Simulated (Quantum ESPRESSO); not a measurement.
Runs of Quantum ESPRESSO 7.5 on TiPd. Symmetry: P4/mmm, No. 123, tetragonal system. Conventional cell: a = 2.815 Å, b = 2.815 Å, c = 3.866 Å, α = 90.00°, β = 90.00°, γ = 90.00°. Pd (site symmetry 4/mmm) is surrounded by 8 Ti at 2.77 Å and 4 Pd at 2.81 Å. Ti (site symmetry 4/mmm) is surrounded by 8 Pd at 2.77 Å and 4 Ti at 2.81 Å. The cell comes from a database or a generator and needn't be the stable form of this composition.

| level | ASE optimiser | dispersion computed by | rVV10 parameter b | gap on the mesh (eV) | pressure (GPa) | relaxed volume (Å³/atom) |
| --- | --- | --- | --- | --- | --- | --- |
| PBEsol+D3(BJ) | LBFGS | - | - | none | 0.0 | (b) |
| PBEsol+D3 | BFGS | - | - | none | -0.2 | 14.67 |
| PBEsol | BFGS | - | - | none | -0.1 | 14.96 |
| PBEsol+D4 | FIRE | dftd4 4.3.1 through ASE | - | none | -0.1 | (a) |
| PBEsol+rVV10 | LBFGS | - | 6.3 | none | 0.0 | 14.60 |

Alike in all rows: task relaxation of cell and atoms; potentials or basis GBRV 1.5 PBEsol; no spin polarisation; cell relaxed; k mesh 9 × 9 × 7; cutoff (eV) 612; smearing fermi-dirac 0.05 eV.

Estimate the missing entries.

(a) 14.79; (b) 14.54.

Caveats: pairwise dispersion overbinds metals, which lowers pressure and volume (some runs); rVV10's parameter b was fitted to another functional (some runs).

A k mesh can miss the band edges, and the runs leave out spin-orbit coupling on Pd.

A gap of «none» marks a metal or a gap under the smearing width.

Time and hardware: 5 timed runs behind this (inputs of 2 atoms) took 82 s to 3.2 min of wall time each (median 1.9 min), on 2 MPI ranks of Arm Neoverse V1. Among them: PBEsol+D3(BJ) cell relaxation, 82 s; PBEsol+D3 cell relaxation, 1.9 min; PBEsol cell relaxation, 1.9 min; PBEsol+D4 cell relaxation, 3.2 min. The times give a sense of scale, and aren't a controlled comparison. The hosts were shared with other jobs.
